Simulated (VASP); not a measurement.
# Hf2S (P6_3/mmc) in VASP: notebook

One crystal, Hf2S, is run at these levels: PBE; tasks: single point.

All numbers are computed with VASP 6.6.1; they aren't measurements. Logs are shortened: lines on timing, memory, paths and dates and some standing lists are left out, and cuts for length are marked.

## (1) Starting point

It takes space group P6_3/mmc (No. 194, hexagonal). The conventional cell has a = 3.374 Å, b = 3.374 Å, c = 11.717 Å, α = 90.00°, β = 90.00°, γ = 120.00°. Hf (site symmetry 3m) is surrounded by 3 S at 2.62 Å. Around S (site symmetry -6m2) lie 6 Hf at 2.62 Å.

The cell comes from a database or a generator and needn't be the stable form of this composition.

## (2) Single point, PBE

INCAR

```
SYSTEM = Hf2S
PREC = Accurate
ENCUT = 460
EDIFF = 1E-4
ISMEAR = 0
SIGMA = 0.05
LREAL = .FALSE.
LASPH = .TRUE.
NELM = 100
ALGO = Normal
ISIF = 2
LWAVE = .FALSE.
LCHARG = .FALSE.
GGA = PE
ADDGRID = .FALSE.
```

KPOINTS

```
Automatic mesh
0
G
  6 6 2
  0 0 0
```

POSCAR

```
Hf2S
1.0
    3.3742737662      0.0000000000      0.0000000000
   -1.6871368831      2.9222068008      0.0000000000
    0.0000000000      0.0000000000     11.7174070300
Hf S
4 2
Direct
    0.3555060000      0.6688590000      0.1034750000
    0.6573870000      0.3432080000      0.6028070000
    0.3438500000      0.6704770000      0.3966400000
    0.6662110000      0.3415440000      0.9034230000
   -0.0096370000      0.0119550000      0.2488950000
   -0.0151330000     -0.0048440000      0.7528780000
```

Potentials or basis: VASP PAW PBE potentials, release 64 (Hf_pv, S).

Run with:

```sh
$ cat potpaw_PBE.64/Hf_pv/POTCAR potpaw_PBE.64/S/POTCAR > POTCAR
$ mpirun -np 1 vasp_std > vasp.out
```

OUTCAR:

```text
SYSTEM = Hf2S
   PREC = Accurate
   ENCUT = 460
   EDIFF = 1E-4
   ISMEAR = 0
   LREAL = .FALSE.
   LASPH = .TRUE.
   NELM = 100
   ISIF = 2
   GGA = PE

 Found     40 irreducible k-points:

 Following reciprocal coordinates:
            Coordinates               Weight
  0.000000  0.000000  0.000000      1.000000
  0.166667 -0.000000  0.000000      2.000000
  0.000000  0.166667  0.000000      2.000000
 -0.166667  0.166667  0.000000      2.000000
  0.333333 -0.000000  0.000000      2.000000
  0.000000  0.333333  0.000000      2.000000
   k-points           NKPTS =     40   k-points in BZ     NKDIM =     40   number of bands    NBANDS=     31
   number of dos      NEDOS =    301   number of ions     NIONS =      6
   total plane-waves  NPLWV =  48384
   dimension x,y,z NGX =    24 NGY =   24 NGZ =   84
   dimension x,y,z NGXF=    48 NGYF=   48 NGZF=  168
   ions per type =               4   2
   NGX,Y,Z   is equivalent  to a cutoff of  11.82, 11.82, 11.92 a.u.
   NGXF,Y,Z  is equivalent  to a cutoff of  23.65, 23.65, 23.84 a.u.
 SYSTEM =  Hf2S
   PREC   = accura    normal or accurate (medium, high low for compatibility)
   ISTART =      0    job   : 0-new  1-cont  2-samecut
   ICHARG =      2    charge: 1-file 2-atom 10-const
   ISPIN  =      1    spin polarized calculation?
   LNONCOLLINEAR =      F non collinear calculations
   LSORBIT =      F    spin-orbit coupling
   LASPH  =      T    aspherical Exc in radial PAW
   ENCUT  =  460.0 eV  33.81 Ry    5.81 a.u.   5.90  5.90 20.49*2*pi/ulx,y,z
   NELM   =    100;   NELMIN=  2; NELMDL= -5     # of ELM steps
   EDIFF  = 0.1E-03   stopping-criterion for ELM
   LREAL  =      F    real-space projection
   EDIFFG = 0.1E-02   stopping-criterion for IOM
   NSW    =      0    number of steps for IOM
   IBRION =     -1    ionic relax: 0-MD 1-quasi-New 2-CG
   NFREE  =      0    steps in history (QN), initial steepest desc. (CG)
   ISIF   =      2    stress and relaxation
   ISYM   =      2    0-nonsym 1-usesym 2-fastsym
   POTIM  = 0.5000    time-step for ionic-motion
   TEBEG  =    0.0;   TEEND  =   0.0 temperature during run
   PSTRESS=    0.0 pullay stress
   NELECT =      52.0000    total number of electrons
   NUPDOWN=      -1.0000    fix difference up-down
   EMIN   =  10.00;   EMAX   =-10.00  energy-range for DOS
   EFERMI =   0.00;   METHOD = LEGACY
   ISMEAR =     0;   SIGMA  =   0.05  broadening in eV -4-tet -1-fermi 0-gaus
   EFERMI_NEDOS =   21; number of points for ismear=-14 and -15
   IALGO  =     38    algorithm
   IMIX   =      4    mixing-type and parameters
     AMIX     =   0.40;   BMIX     =  1.00
     AMIX_MAG =   1.60;   BMIX_MAG =  1.00
  volume/ion in A,a.u.               =      19.26       129.95
  Fermi-wavevector in a.u.,A,eV,Ry     =   1.254590  2.370831 21.415503  1.573995
  Thomas-Fermi vector in A             =   2.388387
   LORBIT       =      0    0 simple, 1 ext, 2 COOP (PROOUT), +10 PAW based schemes
   GGA     = PE    functional components
   LHFCALC =     F    Hartree Fock is set to
   AEXX    =    0.0000 exact exchange contribution
   IVDW    =     0    specifies the selected vdW correction
   LEPSILON=     F    determine dielectric tensor
   LRPA    =     F    only Hartree local field effects (RPA)
 non-spin polarized calculation
 Gauss-broadening in eV      SIGMA  =   0.05
  energy-cutoff  :      460.00
  volume of cell :      115.54
 maximum number of plane-waves:      2622
   NGX = 11   NGY = 11   NGZ = 41

 number of electron      52.0000002 magnetization

 Free energy of the ion-electron system (eV)
  ---------------------------------------------------
  ext. energy  EPLUGINS =         0.00000000
  ---------------------------------------------------
  free energy    TOTEN  =       -54.05726859 eV

  energy without entropy =      -54.05360563  energy(sigma->0) =      -54.05543711

 E-fermi :   6.3870     XC(G=0): -11.3846

 val. band max:        6.3686921505   @ k =   0.1667  -0.0000   0.5000
 cond. band min:       6.4007259696   @ k =  -0.1667   0.1667   0.0000
 fundamental gap:      0.0320338191
 Fermi energy:         6.3869930491

 k-point     1 :       0.0000    0.0000    0.0000
  band No.  band energies     occupation
      1     -24.8603      2.00000
      2     -24.7305      2.00000
      3     -24.4432      2.00000
      4     -24.3724      2.00000
      5     -24.3642      2.00000
      6     -24.3152      2.00000
[... 23 lines left out ...]
     30       7.1576      0.00000
     31       7.3923      0.00000

 k-point     2 :       0.1667   -0.0000    0.0000
  band No.  band energies     occupation
      1     -24.8256      2.00000
      2     -24.7052      2.00000
      3     -24.5253      2.00000
      4     -24.4425      2.00000
      5     -24.3973      2.00000
      6     -24.3812      2.00000
[... 23 lines left out ...]
     30       7.5984      0.00000
     31       8.0711      0.00000

 k-point     3 :       0.0000    0.1667    0.0000
  band No.  band energies     occupation
      1     -24.8245      2.00000
      2     -24.7045      2.00000
      3     -24.5297      2.00000
      4     -24.4466      2.00000
      5     -24.3961      2.00000
      6     -24.3790      2.00000
[... 23 lines left out ...]
     30       7.5999      0.00000
     31       8.1281      0.00000

 k-point     4 :      -0.1667    0.1667    0.0000
  band No.  band energies     occupation
      1     -24.8235      2.00000
      2     -24.7038      2.00000
      3     -24.5359      2.00000
      4     -24.4536      2.00000
      5     -24.3924      2.00000
      6     -24.3803      2.00000
[... 23 lines left out ...]
     30       7.6795      0.00000
     31       8.1144      0.00000

 k-point     5 :       0.3333   -0.0000    0.0000
  band No.  band energies     occupation
      1     -24.7725      2.00000
      2     -24.6875      2.00000
      3     -24.6805      2.00000
      4     -24.6217      2.00000
      5     -24.5050      2.00000
      6     -24.4474      2.00000
[... 23 lines left out ...]
     30       8.2572      0.00000
     31       8.6183      0.00000

 k-point     6 :       0.0000    0.3333    0.0000
  band No.  band energies     occupation
      1     -24.7692      2.00000
      2     -24.6928      2.00000
      3     -24.6803      2.00000
      4     -24.6265      2.00000
      5     -24.5022      2.00000
      6     -24.4462      2.00000
[... 23 lines left out ...]
     30       8.2647      0.00000
     31       8.6335      0.00000

 [... further k-points ...]

------------------------ aborting loop because EDIFF is reached ----------------------------------------

  FORCE on cell =-STRESS in cart. coord.  units (eV):
  Direction    XX          YY          ZZ          XY          YZ          ZX
  --------------------------------------------------------------------------------------
  -------------------------------------------------------------------------------------
  Total        0.8797897      1.4058219      1.5311631      0.0919151      0.0659756      0.0613866
  in kB       12.2001926     19.4947700     21.2328970      1.2746029      0.9148943      0.8512589
  external PRESSURE =      17.6426199 kB  Pullay stress =       0.0000000 kB

 VOLUME and BASIS-vectors are now :
 -----------------------------------------------------------------------------
  energy-cutoff  :      460.00
  volume of cell :      115.54
      direct lattice vectors                 reciprocal lattice vectors
     3.374273766  0.000000000  0.000000000     0.296360067  0.171103565  0.000000000
    -1.687136883  2.922206801  0.000000000     0.000000000  0.342207129  0.000000000
     0.000000000  0.000000000 11.717407030     0.000000000  0.000000000  0.085343114

 POSITION                                       TOTAL-FORCE (eV/Angst)
 -----------------------------------------------------------------------------------
      0.07112      1.95454      1.21246        -0.682187      0.089136     -0.214792
      1.63916      1.00292      7.06333         0.155254     -0.188614     -0.119027
      0.02906      1.95927      4.64759        -0.420512      0.089715      0.413378
      1.67175      0.99806     10.58578         0.075993     -0.170495     -0.322722
      3.32159      0.03493      2.91640         0.753681     -0.107217      0.249787
      1.64425      2.90805      8.82178         0.117771      0.287476     -0.006623
 -----------------------------------------------------------------------------------
    total drift:                               -0.000026     -0.000203      0.003618

  FREE ENERGIE OF THE ION-ELECTRON SYSTEM (eV)
  ---------------------------------------------------
  free  energy   TOTEN  =       -54.0572685940 eV

  energy  without entropy=      -54.0536056284  energy(sigma->0) =      -54.05543711
```

It took 42 s on 1 thread of Intel Xeon 6975P-C (Granite Rapids), shared host; peak memory 0.25 GiB.

The run converged, but some of its settings lie outside the range that counts as converged, so its numbers aren't taken as properties of the crystal.

What came out:

| Quantity | Value |
| --- | --- |
| Free energy | -54.0573 eV |
| Pressure | 1.8 GPa |
| Largest force | 0.801 eV/Å |
| Band gap on the k mesh | none (metal or under the smearing width) |

## (3) Single point, PBE

INCAR: that of step 2 with these lines changed.

```diff
@@ -3,3 +3,3 @@
 ENCUT = 460
-EDIFF = 1E-4
+EDIFF = 1E-5
 ISMEAR = 0
```

KPOINTS is that of step 2.

POSCAR

```
Hf2S
1.0
    3.3742737662      0.0000000000      0.0000000000
   -1.6871368831      2.9222068008      0.0000000000
    0.0000000000      0.0000000000     11.7174070300
Hf S
4 2
Direct
    0.3333333333      0.6666666667      0.1001883600
    0.6666666667      0.3333333333      0.6001883600
    0.3333333333      0.6666666667      0.3998116400
    0.6666666667      0.3333333333      0.8998116400
    0.0000000000      0.0000000000      0.2500000000
    0.0000000000      0.0000000000      0.7500000000
```

Potentials or basis: VASP PAW PBE potentials, release 64 (Hf_pv, S).

Run with:

```sh
$ cat potpaw_PBE.64/Hf_pv/POTCAR potpaw_PBE.64/S/POTCAR > POTCAR
$ mpirun -np 1 vasp_std > vasp.out
```

Run time: 14 s. Hardware: 1 thread of Intel Xeon 6975P-C (Granite Rapids), shared host; peak memory 0.21 GiB.

The run converged, but some of its settings lie outside the range that counts as converged, so its numbers aren't taken as properties of the crystal.

What came out:

```yaml
Free_energy: -54.1398 eV
Pressure: 1.5 GPa
Largest_force: 0.135 eV/Å
Band_gap_on_the_k_mesh: none (metal or under the smearing width)
```

## (4) The reference run

An earlier run on the cell as given: functional PBEsol; potentials or basis VASP PAW PBE potentials, release 64 (Hf_pv, S); cutoff 520 eV; k mesh 9 × 9 × 3; occupations fermi-dirac, width 0.05 eV; no spin polarisation.

- Pressure: -3.3 GPa
- Largest force: 0.158 eV/Å
- Band gap on the k mesh: none (metal or under the smearing width)
